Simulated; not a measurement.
**ZrC: the effect of functional**

Crystal: ZrC.

```
Zr C
1.0
     0.00000    2.39612    2.39612
     2.39612    0.00000    2.39612
     2.39612    2.39612    0.00000
Zr C
1 1
Direct
  0.50000 0.50000 0.50000
  0.00000 0.00000 0.00000
```

The cell isn't the ideal one: volume scaled by 1.04.

Alike in all runs:

```yaml
Program: an electronic-structure code
Task: single point
Potentials_or_basis: all-electron LAPW, scalar-relativistic
Basis_error_allowed: 0.001 eV/atom
k_mesh: 10 × 10 × 10
Occupations: fermi-dirac, width 0.05 eV
Spin: no spin polarisation
```

Task: One run gave: pressure -19.4 GPa. Which functional did it use?
A. r2SCAN
B. LDA
C. PBEsol

Result: B.

```csv
functional,cutoff,pressure (GPa)
LDA,247 eV (chosen from the basis error),-19.4
PBEsol,248 eV (chosen from the basis error),-15.7
r2SCAN,248 eV (chosen from the basis error),-10.5
```

Wall-clock times with 2 atoms in the input: LDA single point, 9.7 s; PBEsol single point, 9.8 s; r2SCAN single point, 14 s. They ran on one thread of AMD EPYC 7R43 (Zen 3). Each time covers all that its run computed. The hosts were shared, and the program was a development build.
